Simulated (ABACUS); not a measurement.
## VO2 in ABACUS: the effect of functional

The system is VO2.

```
V O
1.0
     2.51207   -1.53360    0.00000
     2.51207    1.53360    0.00000
    -1.55291    0.00000    4.80323
V O
1 2
Direct
  0.00000 0.00000 0.00000
  0.26167 0.26167 0.79892
  0.73833 0.73833 0.20108
```

The cell comes from a database or a generator and needn't be the stable form of this composition.

Alike in all runs:

* Program: ABACUS 3.10.1
* Task: single point
* Potentials or basis: SG15 ONCV 1.2 PBE
* Cutoff: 1143 eV
* Density cutoff: 4572 eV
* Basis: plane waves
* k mesh: 10 × 10 × 6
* Occupations: fermi-dirac, width 0.05 eV
* Spin: collinear spin, ferromagnetic start
* Starting moments: [2.0, 0.0, 0.0] μB

| functional | pressure (GPa) | largest force (eV/Å) |
| --- | --- | --- |
| LDA | -16.7 | 0.93 |
| PBE | -7.1 | 0.51 |
| PBEsol | -12.4 | 0.75 |
| PW91 | ? | ? |
| SOGGA | -13.2 | 0.77 |

Task: What does the run with functional PW91 give?

Result: Pressure -7.4 GPa; largest force 0.56 eV/Å.

Caveats: the potentials were made for another functional, which shifts forces and pressure (some runs).

Wall times with 3 atoms in the input: PW91 single point, 3.7 min; LDA single point, 3.7 min; PBE single point, 4.1 min; PBEsol single point, 5.1 min; SOGGA single point, 5.2 min. They ran on 4 MPI ranks of AMD EPYC (Zen 3). Each time covers all that its run computed. The hosts were shared, so the times are rough.
